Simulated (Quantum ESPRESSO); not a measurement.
An input for Quantum ESPRESSO 7.5 (LaSi3Ru):

pw.in

```
&CONTROL
  calculation = 'scf'
  prefix = 'pwscf'
  outdir = './tmp'
  pseudo_dir = './pseudo'
  tprnfor = .true.
  tstress = .true.
  disk_io = 'nowf'
/
&SYSTEM
  ibrav = 0
  A = 5.82406257
  nat = 5
  ntyp = 3
  ecutwfc = 60
  ecutrho = 440
  nbnd = 31
  input_dft = 'pbesol'
  occupations = 'smearing'
  smearing = 'fd'
  degauss = 0.00367493
/
&ELECTRONS
  conv_thr = 1d-09
  electron_maxstep = 120
  mixing_beta = 0.3
/
ATOMIC_SPECIES
La   138.9055 La.paw.z_11.atompaw.wentzcovitch.v1.2.upf
Ru   101.0700 Ru_ONCV_PBE-1.0.oncvpsp.upf
Si    28.0850 Si.pbe-n-rrkjus_psl.1.0.0.UPF
CELL_PARAMETERS alat
  -0.3661926077    0.3661926077    0.8554565735
   0.3661926077   -0.3661926077    0.8554565735
   0.3661926077    0.3661926077   -0.8554565735
ATOMIC_POSITIONS alat
La     0.0000000000    0.0000000000    1.7097047462
Ru     0.0000000000    0.0000000000    1.1217607352
Si     0.0000000000    0.3661926077    0.4459746964
Si     0.3661926077    0.0000000000    0.4459746964
Si     0.0000000000    0.0000000000    0.7146955229
K_POINTS automatic
9 9 9 0 0 0
HUBBARD {atomic}
U La-4f 2.0
U Ru-4d 2.0
```

Potentials or basis: SSSP 1.3 efficiency PBE.

Launch:

```sh
$ OMP_NUM_THREADS=1 mpirun -n 2 pw.x -nk 2 -in pw.in > pw.out
```

Task: What does the program do with it?

Result: The run stopped without a result. It printed:

pw.out:

```text
This program is part of the open-source Quantum ESPRESSO suite
     for quantum simulation of materials; please cite
         "P. Giannozzi et al., J. Phys.:Condens. Matter 21 395502 (2009);
         "P. Giannozzi et al., J. Phys.:Condens. Matter 29 465901 (2017);
         "P. Giannozzi et al., J. Chem. Phys. 152 154105 (2020);
     in publications or presentations arising from this work. More details at

     file La.paw.z_11.atompaw.wentzcovitch.v1.2.upf: wavefunction(s)  6S 0P 5D 0D 4F 0F renormalized

     IMPORTANT: XC functional enforced from input :
     Exchange-correlation= PBESOL
                           (   1   4  10   8   0   0   0)
     Any further DFT definition will be discarded
     Please, verify this is what you really want

     Message from routine setup:
     using ibrav=0 with symmetry is DISCOURAGED, use correct ibrav instead

 %%%%%%%%%%%%%%%%%%%%%%%%%%%%%%%%%%%%%%%%%%%%%%%%%%%%%%%%%%%%%%%%%%%%%%%%%%%%%%
     Error in routine offset_atom_wfc (1):
     Hubbard manifold with zero occupations is not allowed
 %%%%%%%%%%%%%%%%%%%%%%%%%%%%%%%%%%%%%%%%%%%%%%%%%%%%%%%%%%%%%%%%%%%%%%%%%%%%%%

     stopping ...

"abort". This may have caused other processes in the application to be
```

Run time: the PBEsol+U single point behind this (5 atoms in its input) lasted 1.4 s of wall time on 2 MPI ranks of Intel Xeon at 2.5 GHz (Skylake/Cascade Lake). The host was shared, so the time is rough.
